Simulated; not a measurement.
EuNiGe3:

```
CELL_PARAMETERS angstrom
-2.16576 2.16576 4.90648
2.16576 -2.16576 4.90648
2.16576 2.16576 -4.90648
ATOMIC_POSITIONS crystal
Eu 0.00163 0.00163 0.00000
Ge 0.58318 0.58318 0.00000
Ge 0.74737 0.24737 0.50000
Ge 0.24737 0.74737 0.50000
Ni 0.34594 0.34594 0.00000
```

The cell is a database's computed one.

Base run:

| Quantity | Value |
| --- | --- |
| Program | unnamed code |
| Functional | PBE |
| Potentials or basis | built-in PAW |
| Cutoff | 420 eV (not typed: the program's choice for these potentials) |
| k mesh | 9 × 9 × 9 |
| Occupations | fermi-dirac, width 0.05 eV |
| Spin | collinear spin, ferromagnetic start |
| Starting moments | [7.0, 0.0, 0.0, 0.0, 1.0] μB |

Its results: band gap on the k mesh none (metal or under the smearing width); pressure 1.8 GPa; largest force 0.114 eV/Å.

**Question.** After a change of settings the same cell gave: band gap on the k mesh none (metal or under the smearing width); pressure -0.9 GPa; largest force 0.212 eV/Å. Which change was it?
A. spin from collinear spin, ferromagnetic start to no spin polarisation
B. spin from collinear spin, ferromagnetic start to collinear spin, random start; moments at the start from [7.0, 0.0, 0.0, 0.0, 1.0] to [5.52, 0.0, 0.0, 0.0, -0.16]
C. spin from collinear spin, ferromagnetic start to collinear spin, antiferromagnetic start; moments at the start from [7.0, 0.0, 0.0, 0.0, 1.0] to [7.0, 0.0, 0.0, 0.0, -1.0]
D. spin from collinear spin, ferromagnetic start to collinear spin, ferrimagnetic start; moments at the start from [7.0, 0.0, 0.0, 0.0, 1.0] to [7.0, 0.0, 0.0, 0.0, -0.5]

**Answer.** A.

Caveats: without U or exact exchange the f levels are misplaced, which can close gaps and shift moments and volumes; spin-orbit coupling is left out, which moves the levels of the heavy elements (some runs).

Time and hardware: 5 timed runs behind this (PBE single point; inputs of 5 atoms) took 41 s to 2.1 min of wall time each (median 99 s), on 2 threads of Arm Neoverse V1. Launch command: `dft run input.yaml --threads 2 --pin off --max-ram 5632MiB --backend cpu --events-out ev --progress --plain --runs-dir out`. The hosts were shared with other jobs. The program was a development build.
